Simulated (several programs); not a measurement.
## What each method gives for Ba2ZrS4 (I4/mmm)

A 7-atom cell of Ba2ZrS4 (I4/mmm) from a materials database, relaxed with r2SCAN in the unnamed code, was computed with several methods. Space group I4/mmm (No. 139), tetragonal; conventional cell a = 4.982 Å, c = 15.820 Å, 28.05 Å³ an atom. Ba is surrounded by 9 S at 3.09–3.54 Å; Zr is surrounded by 6 S at 2.49–2.58 Å; S is surrounded by 2 Zr at 2.49 Å and 4 Ba at 3.35 Å; S is surrounded by 1 Zr at 2.58 Å and 5 Ba at 3.09–3.54 Å. The values are computed, spin-unpolarised, and not measurements.

```yaml
crystal:
  lattice:
    - [-2.49121, 2.49121, 7.91017]
    - [2.49121, -2.49121, 7.91017]
    - [2.49121, 2.49121, -7.91017]
  atoms:
    - { symbol: Ba, position: [0.64180, 0.64180, 0.00000] }
    - { symbol: Ba, position: [0.35820, 0.35820, 0.00000] }
    - { symbol: Zr, position: [0.00000, 0.00000, 0.00000] }
    - { symbol: S, position: [0.50000, 0.00000, 0.50000] }
    - { symbol: S, position: [0.00000, 0.50000, 0.50000] }
    - { symbol: S, position: [0.83683, 0.83683, 0.00000] }
    - { symbol: S, position: [0.16317, 0.16317, 0.00000] }
```

Gaps and times are for a single point on this cell; volume and bulk modulus come from each method's own relaxation or energy curve at fixed shape, which is too stiff where a cell has free coordinates or axes. Times are rough, from shared hosts (AMD EPYC 9R45 96-Core Processor; Intel Xeon Platinum 8259CL CPU @ 2.50GHz), and each method has its own mesh and cell size. A dagger marks a closed or tiny gap in a crystal that DFT finds insulating: a failure of the method or a wrong SCF state. A double dagger marks a value from a curve with shape and coordinates held. PM7 (MOPAC), GFN2-xTB (tblite) treat a cluster of cells at its zone centre, which samples few k points: where these miss a band edge, the gap comes out too large for that reason alone. Gaps from k meshes are read at a limited set of points (mesh, symmetry points, PBE's band edges), so each method's own least gap may be somewhat smaller. xTB and the PM methods were fitted mostly to molecules, and can miss a solid's gap by electronvolts. Minimal bases can be far off for gaps. Times of the plane-wave ladder aren't listed, since it ran on unlike processors and cards. d marks a direct gap, i an indirect one (no mark: not told apart), a dash a value that wasn't computed or didn't pass its checks.

```csv
method,kind,gap (eV),own volume (Å³/atom),bulk modulus (GPa),atoms computed,processor time
PBEsol,semilocal,–,26.99,–,7,–
light PBE (260 eV and a coarse mesh),light plane-wave,0.61 i,28.25‡,60‡,7,6.8 s
LDA,semilocal,0.51 i,26.29,–,7,–
GFN2-xTB (tblite),tight binding,0.00†,–,–,cluster,–
PBE,semilocal,0.62 i,28.15,60‡,7,–
PM7 (MOPAC),semi-empirical,3.38,–,–,cluster,–
r2SCAN,semilocal,0.92 i,28.05,65‡,7,–
PBE+SOC,semilocal,0.62 i,–,–,7,–
PBE/SZV (CP2K),small basis,0.44 d,28.51‡,62‡,7,–
LC-ωPBE,hybrid,6.01 i,–,–,7,–
PBE/DZVP (CP2K),small basis,0.57 i,–,–,7,–
PBE0,hybrid,2.05 i,–,–,7,–
HSE06,hybrid,1.37 i,–,–,7,–
DDH-PBE0,hybrid,1.39 i,–,–,7,–
```

Against HSE06 (1.37 eV) and with closed or daggered gaps left aside, the nearest gap at the points sampled is that of DDH-PBE0 (+0.02 eV) and the farthest that of LC-ωPBE (+4.64 eV). HSE06 is only a yardstick of convenience, and nearness to it can be luck.

Volumes against r2SCAN's: PBEsol -3.8 %, LDA -6.3 %, PBE +0.3 %.

Runs without a result: GFN1-xTB (DFTB+) (single point), GFN1-xTB (tblite) (single point), GLLB-SC (GPAW) (single point, out of time), PM6 (MOPAC) (single point, out of time).

Only the rows marked +SOC include spin-orbit coupling.
